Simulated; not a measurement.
The cell is ZrS3 (P2_1/m) from a database structure; cell and atoms were relaxed with r2SCAN+rVV10. The symmetry is P2_1/m (No. 11, monoclinic); conventional cell a = 5.152 Å, b = 3.638 Å, c = 9.009 Å, β = 97.4°, 20.93 Å³ an atom. Zr is surrounded by 8 S at 2.61–2.73 Å; S is surrounded by 1 S at 2.07 Å and 2 Zr at 2.62 Å; S is surrounded by 4 Zr at 2.61–2.73 Å; S is surrounded by 1 S at 2.07 Å and 2 Zr at 2.61 Å.

```cif
data_structure
_symmetry_space_group_name_H-M 'P2_1/m'
_symmetry_Int_Tables_number 11
_cell_length_a 5.1519
_cell_length_b 3.6379
_cell_length_c 9.0094
_cell_angle_alpha 90.000
_cell_angle_beta 97.404
_cell_angle_gamma 90.000
_cell_volume 167.45
loop_
_atom_site_label
_atom_site_type_symbol
_atom_site_symmetry_multiplicity
_atom_site_Wyckoff_symbol
_atom_site_fract_x
_atom_site_fract_y
_atom_site_fract_z
_atom_site_occupancy
Zr1 Zr 2 e 0.28473 0.75000 0.65460 1
S1 S 2 e 0.87367 0.75000 0.16840 1
S2 S 2 e 0.23743 0.25000 0.44551 1
S3 S 2 e 0.52720 0.25000 0.82840 1
```

The questions ask for values computed with an electronic-structure code on this geometry. Calculated for a static, non-magnetic cell.

Task: What gap does r2SCAN give, and where are the band edges?

Result: r2SCAN gives an indirect gap of 1.46 eV, from k = (0.214, 0, -0.044) to B; the least direct gap is 1.55 eV at B.

Task: How does the gap change from r2SCAN to HSE06 (4×4×2)?

Result: The HSE06 gap is indirect, 1.99 eV (k = (0.214, 0, -0.044) to B), below the direct gap of 2.06 eV at B. The gap differs by +0.53 eV from r2SCAN's.

Task: Estimate the gap with DDH-PBE0 on 4×4×2.

Result: The DDH-PBE0 gap is indirect, 1.93 eV (k = (0.214, 0, -0.044) to B), below the direct gap of 2.00 eV at B. The share of exact exchange is 0.131. The gap differs by +0.47 eV from r2SCAN's.

Task: How does the gap change from r2SCAN to r2SCAN0 (4×4×2)?

Result: With r2SCAN0 the valence top lies at k = (0.214, 0, -0.044) and the conduction bottom at B, 2.95 eV higher; the smallest vertical gap, at B, is 3.02 eV. The gap differs by +1.49 eV from r2SCAN's.

Task: What do these levels agree on?

Result: Among these functionals the gap stays indirect.

Where an edge lies off the special points, it is a point of the mesh or the k point where a search put PBE's edge or least direct gap, reused for the other functionals, whose own edges may lie a little apart.

Coordinates of k points refer to the reciprocal vectors of the primitive cell of the runs.

The meshes of the hybrids are coarse, so their gaps aren't converged to the digits shown.

PBE's own run along the path (1.11 eV) came before the search for the edges and missed one, so it isn't listed.

Cost: 11 timed runs behind this (inputs of 8 atoms) needed 11 s to 3.3 min of wall time each (median 67 s), on 2 threads of AMD EPYC 7R13 (Zen 3), plus one NVIDIA H100 GPU for 5 of the runs. Among them: PBE band structure, 16 s on 2 threads; r2SCAN single point, 21 s on 2 threads; PBE0 single point, 67 s on one NVIDIA H100 GPU, with 2 threads; HSE06 single point, 91 s on one NVIDIA H100 GPU, with 2 threads; r2SCAN+rVV10 relaxation, 1.9 min on 2 threads; r2SCAN0 single point, 2.4 min on one NVIDIA H100 GPU, with 2 threads. The times give a sense of scale, and aren't a controlled comparison. The hosts were shared with other jobs. The program was a development build.
